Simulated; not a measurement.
# InCu2 (P6_3/mmc): reference runs

Reference runs on InCu2: the cell as given and a disturbed copy.

All numbers are computed with an electronic-structure code; they aren't measurements. Logs are shortened: lines on timing, memory, paths and dates and some standing lists are left out, and cuts for length are marked.

## 1. The structure

It takes space group P6_3/mmc (No. 194, hexagonal). Conventional cell: a = 4.294 Å, b = 4.294 Å, c = 5.233 Å, α = 90.00°, β = 90.00°, γ = 120.00°. Around In (site symmetry -6m2) lie 11 Cu at 2.48 to 2.80 Å. Cu (site symmetry -3m) is surrounded by 8 Cu at 2.62 to 2.80 Å and 6 In at 2.80 Å. Cu (site symmetry -6m2) is surrounded by 5 In at 2.48 to 2.62 Å and 6 Cu at 2.80 Å.

## 2. Single point, PBE

The input, input.yaml:

```yaml
crystal:
  lattice:
    - [4.2943, 0.0, 0.0]
    - [-2.14715, 3.7189728915, 0.0]
    - [0.0, 0.0, 5.2328]
  atoms:
    - { symbol: In, position: [0.6666666667, 0.3333333333, 0.25] }
    - { symbol: In, position: [0.3333333333, 0.6666666667, 0.75] }
    - { symbol: Cu, position: [0.0, 0.0, 0.5] }
    - { symbol: Cu, position: [0.0, 0.0, 0.0] }
    - { symbol: Cu, position: [0.6666666667, 0.3333333333, 0.75] }
    - { symbol: Cu, position: [0.3333333333, 0.6666666667, 0.25] }
hamiltonian:
  xc: pbe
  pseudopotentials: { kind: paw }
kpoints:
  mp_grid: { grid: [7, 7, 5] }
scf:
  occupations: { method: fermi_dirac, width: 0.05 }
output:
  forces: true
  stress: true
  eigenvalues: true
```

Potentials or basis: built-in PAW.

Run with:

```console
dft run input.yaml --threads 2 --pin off --max-ram 5120MiB --backend cpu --events-out ev --progress --plain --runs-dir out
```

The log of the run:

```text
Warning: RAYON_NUM_THREADS=2 ignored (pool sized by the plan → 2); use --threads N
Engine: dft, x86_64-unknown-linux-gnu
Pseudopotentials: kind: paw
Pseudopotential: In, paw, valence charge 13, recommended cutoff 420 eV (normal), In.paw
Pseudopotential: Cu, paw, valence charge 19, recommended cutoff 420 eV (normal), Cu.paw
Functional definition: PBE
  parameter kappa = 0.804
  parameter beta = 0.06672455060314922
  exchange = pbe_x(kappa = kappa, mu = beta*pi^2/3)
  correlation = pbe_c(beta = beta)
Crystal: 6 atoms, lattice volume = 83.570 Å³
Basis set: ecut = 420 eV, 1607 PW (Γ), exchange–correlation on 60×60×72 points (8 copies of the dense FFT grid, shifted against one another)
Bands: 62, of which v1, the nominal top of the filled ones, is band 51 counted from 1 (50 counted from 0)
Symmetry: 24 space group operations
Space group: P63/mmc (ITA 194), of the structure as read, at distance tolerance 4.4e-5 Å
k-points: 24 of 245
Non-local potential: In, projectors of the file, l = 0: 2, l = 1: 2, l = 2: 2, l = 3: 2
Non-local potential: Cu, projectors of the file, l = 0: 3, l = 1: 2, l = 2: 3, l = 3: 1
PAW form: soft (Blöchl's): semilocal exchange-correlation on the pseudo side does not see the compensation charge
PAW one-centre angular grid: In, 590 points (default); XC on 64 Gauss nodes
PAW one-centre angular grid: Cu, 590 points (default); XC on 64 Gauss nodes
Initial density: superposition of atomic densities (neutral atoms: chi_scale 0, normalization atom), corrected by the library's trained network
Initial wavefunctions: pseudopotential atomic-orbital guess
Functional: x = pbe(κ = 0.804, μ = 0.2195149727645171), c = pbe(β = 0.06672455060314922)
SCF iter   1: F=—  HF=-37695.475290 eV  |F-HF|=—  |Δ(HF+E_count)|=         —  Δρ=2.39e-3  dr2=3.70e-3  ethr=1.77e-3  ⟨swp⟩=6.0  Hψ=5388  notcnv=0  defer=5
preconditioner: auto → Kerker (q_TF=auto, 2.820 Å⁻¹)  [metal: Δε(μ)=0.104 eV  Ē_g=12.729 eV  σ=0.050 eV  W_gap=0.45  n_scr=22 (ndim 8)  ℏωp=34.0 eV  f_vac=0.000  D(μ)=1.32/eV (n_scr^D=8)]
SCF iter   2: F=—  HF=-37695.475201 eV  |F-HF|=—  |Δ(HF+E_count)|=   8.86e-5  Δρ=8.28e-4  dr2=4.97e-4  ethr=3.63e-6  ⟨swp⟩=2.0  Hψ=2472  notcnv=0  defer=43
SCF iter   3: F=—  HF=-37695.475260 eV  |F-HF|=—  |Δ(HF+E_count)|=   5.84e-5  Δρ=5.53e-4  dr2=2.91e-4  ethr=4.87e-7  ⟨swp⟩=2.3  Hψ=2155  notcnv=0  defer=43
SCF iter   4: F=—  HF=-37695.475240 eV  |F-HF|=—  |Δ(HF+E_count)|=   2.01e-5  Δρ=1.21e-4  dr2=1.51e-5  ethr=2.85e-7  ⟨swp⟩=2.1  Hψ=1808  notcnv=0  defer=43
SCF iter   5: F=—  HF=-37695.475221 eV  |F-HF|=—  |Δ(HF+E_count)|=   1.88e-5  Δρ=5.92e-5  dr2=2.44e-6  ethr=1.48e-8  ⟨swp⟩=2.0  Hψ=1993  notcnv=0  defer=43
SCF iter   6: F=—  HF=-37695.475220 eV  |F-HF|=—  |Δ(HF+E_count)|=   5.42e-7  Δρ=4.39e-5  dr2=9.04e-7  ethr=2.39e-9  ⟨swp⟩=2.0  Hψ=2620  notcnv=0  defer=43
SCF iter   7: F=-37695.475220 eV  HF=-37695.475220 eV  |F-HF|=4.84e-8  |Δ(HF+E_count)|=   1.02e-7  Δρ=8.76e-6  dr2=7.00e-8  ethr=9.80e-11  ⟨swp⟩=7.5  Hψ=7139  notcnv=0
SCF 1 converged in 7 iterations: F = -37695.475220 eV  dr2 = 7.00e-8
SCF converged after 7 iterations
Free energy (F): -37695.475220 eV
Harris-Foulkes:  -37695.475220 eV  (|F-HF|=4.84e-8)
Internal energy: -37695.464772 eV  (E = F + TS)
E sigma→0 (E₀):  -37695.469996 eV
Entropy (-TS):   -0.010448 eV (-1.741 meV/atom)
Fermi energy:    16.956294 eV
--- Per-component energies (eV) ---
  E_band       = -1373.859275
  E_kinetic    = 1695.964903
  E_local      = -19195.434222  (includes V_loc(G=0)·N_el)
  E_nonlocal   = 2303.979450
  E_hartree    = 8460.396978
  E_xc         = -792.707798
  E_vxc        = -666.428555  (∫ρ·V_xc dr)
  E_paw        = -14971.416893  (= ΣΔE_a)
  E_vpaw       = -2432.752831  (= ΣTr[D̂ρ^β])
  E_aug_tail   = 0.001185  (compensation charges beyond the density's cutoff)
  E_ewald      = -15196.248376
  E_smearing   = -0.010448  (= −TS)
  E_closure    = -0.000000  (closes the sum)
  Σ components = -37695.475220   (vs F -37695.475220, Δ=0.00e0)
--- Forces (eV/Å), atoms counted from 1 ---
  atom   1  In    -0.00000000     0.00000000     0.00000000
  atom   2  In    -0.00000000    -0.00000000     0.00000000
  atom   3  Cu    -0.00000000    -0.00000000     0.00000000
  atom   4  Cu    -0.00000000    -0.00000000     0.00000000
  atom   5  Cu    -0.00000000     0.00000000     0.00000000
  atom   6  Cu    -0.00000000    -0.00000000     0.00000000
  max |Σ_I F_I| component: 9.25e-17 eV/Å
--- Stress (GPa, compression-positive) ---
       15.047929       0.000000       0.000000
        0.000000      15.047929       0.000000
        0.000000       0.000000      12.376024
  P = ⅓ Tr σ = 14.1573 GPa (141.573 kbar)
--- Band table (eV; the first three rows and the last of 24) ---
  k-point 0: bands = ["-96.5842", "-96.5842", "-96.2513", "-96.2481", "-53.9725", "-53.9725", "-53.9725", "-53.9725", "-53.9550", "-53.9542", "-53.6373", "-53.6373", "-53.6339", "-53.6339", "-53.6300", "-53.5874", "1.7819", "1.9032", "1.9032", "1.9092", "1.9282", "1.9282", "1.9377", "1.9377", "2.1134", "2.1134", "5.7367", "10.4558", "11.3640", "12.0544", "12.0544", "12.5734", "12.6094", "12.6094", "12.6907", "12.6907", "12.9632", "12.9632", "13.3013", "13.3013", "13.5202", "13.8433", "13.8433", "13.9514", "13.9514", "14.2353", "14.2353", "14.4774", "15.1737", "18.6499", "18.6499", "18.8874", "18.8874", "19.3162", "20.0546", "21.5113", "21.9897", "21.9897", "23.6712", "23.7288", "23.7288", "25.8193"]
  k-point 1: bands = ["-96.5842", "-96.5842", "-96.2511", "-96.2484", "-53.9725", "-53.9725", "-53.9725", "-53.9725", "-53.9549", "-53.9543", "-53.6370", "-53.6370", "-53.6342", "-53.6342", "-53.6259", "-53.5915", "1.8054", "1.8769", "1.8769", "1.9100", "1.9220", "1.9220", "1.9766", "1.9766", "2.1093", "2.1093", "5.9745", "9.3143", "11.9510", "12.0750", "12.0750", "12.4630", "12.4630", "12.6363", "12.7753", "12.7753", "12.8872", "12.8872", "13.4561", "13.4561", "13.4600", "13.8573", "13.8573", "13.9225", "13.9225", "14.1802", "14.1816", "14.1816", "16.3642", "18.8486", "18.8486", "19.1662", "19.1662", "19.4149", "20.1392", "21.0631", "21.4074", "21.4074", "22.5584", "22.6241", "22.6241", "25.3552"]
  k-point 2: bands = ["-96.5842", "-96.5842", "-96.2503", "-96.2492", "-53.9725", "-53.9725", "-53.9725", "-53.9725", "-53.9548", "-53.9546", "-53.6361", "-53.6361", "-53.6351", "-53.6351", "-53.6153", "-53.6022", "1.8568", "1.8708", "1.8708", "1.8911", "1.8911", "1.8978", "2.0395", "2.0395", "2.0872", "2.0872", "6.6867", "7.8428", "12.1450", "12.1450", "12.2794", "12.2794", "12.3822", "12.6388", "12.8165", "12.8165", "12.8294", "12.8294", "13.4886", "13.6953", "13.6953", "13.8050", "13.8463", "13.8463", "13.9126", "13.9126", "14.0448", "14.0448", "18.7805", "19.4306", "19.4306", "19.7784", "19.9348", "19.9348", "20.0856", "20.3731", "20.3731", "20.6889", "21.1562", "21.1562", "21.3731", "22.0716"]
  k-point 23: bands = ["-96.5842", "-96.5842", "-96.2503", "-96.2493", "-53.9728", "-53.9727", "-53.9725", "-53.9724", "-53.9548", "-53.9547", "-53.6362", "-53.6362", "-53.6351", "-53.6350", "-53.6152", "-53.6021", "1.8773", "1.8939", "1.9022", "1.9259", "1.9401", "1.9464", "1.9624", "2.0199", "2.0294", "2.0390", "9.2430", "9.8850", "10.8139", "11.0925", "11.6094", "12.1298", "12.5993", "12.6206", "12.9316", "12.9371", "12.9650", "13.0157", "13.1683", "13.1846", "13.3925", "13.5724", "13.6786", "13.7691", "13.7773", "13.8754", "13.9199", "14.0509", "14.3355", "14.5275", "14.8667", "15.0710", "21.5439", "22.5056", "22.7100", "22.7568", "22.9944", "24.0542", "24.2251", "24.7615", "25.9057", "26.2507"]
```

Run time: 2.9 s. Hardware: 2 threads of INTEL XEON PLATINUM 8581C at 2.10GHz (Emerald Rapids), shared host; peak memory 0.5 GiB.

What came out:

| Item | Value |
| --- | --- |
| Free energy | -37695.4752 eV |
| Pressure | 14.2 GPa |
| Band gap on the k mesh | none (metal or under the smearing width) |

Stress tensor (GPa, compression positive):
```
15.05  0.00  0.00
 0.00 15.05  0.00
 0.00  0.00 12.38
```

## 3. Single point, PBE (atoms moved at random, drawn with an rms of 0.05 Å)

The input, input.yaml:

```yaml
crystal:
  lattice:
    - [4.2943, 0.0, 0.0]
    - [-2.14715, 3.7189728915, 0.0]
    - [0.0, 0.0, 5.2328]
  atoms:
    - { symbol: In, position: [0.661441, 0.335948, 0.249005] }
    - { symbol: In, position: [0.330372, 0.67506, 0.748732] }
    - { symbol: Cu, position: [0.004371, 0.01035, 0.499887] }
    - { symbol: Cu, position: [-0.000671, -0.006754, 0.003648] }
    - { symbol: Cu, position: [0.659774, 0.312298, 0.759791] }
    - { symbol: Cu, position: [0.333092, 0.665904, 0.241863] }
hamiltonian:
  xc: pbe
  pseudopotentials: { kind: paw }
kpoints:
  mp_grid: { grid: [7, 7, 5] }
scf:
  occupations: { method: fermi_dirac, width: 0.05 }
output:
  forces: true
  stress: true
  eigenvalues: true
```

Potentials or basis: built-in PAW.

Run with:

```console
dft run input.yaml --threads 2 --pin off --max-ram 5120MiB --backend cpu --events-out ev --progress --plain --runs-dir out
```

It took 14 s on 2 threads of INTEL XEON PLATINUM 8581C at 2.10GHz (Emerald Rapids), shared host; peak memory 0.76 GiB.

The run converged. Its results:

```yaml
Free_energy: -37695.3899 eV
Pressure: 14.7 GPa
Largest_force: 1.220 eV/Å
Band_gap_on_the_k_mesh: none (metal or under the smearing width)
```

Forces in eV/Å, atoms in the order of the input:
```
In   0.319 -0.054  0.490
In   0.365 -1.111 -0.350
Cu  -0.084 -0.051  0.045
Cu  -0.132  0.100 -0.104
Cu  -0.246  1.014 -0.318
Cu  -0.222  0.101  0.237
```

Stress tensor (GPa, compression positive):
```
13.50  0.24 -0.07
 0.24 17.87  0.10
-0.07  0.10 12.67
```

Levels at points of the mesh, in eV from the Fermi level:
```tsv
k point	band 48	band 49	band 50	band 51	band 52	band 53	band 54	band 55
(0.00, 0.00, 0.00)	-2.48	-1.79	1.59	1.77	1.84	2.03	2.36	3.10
```
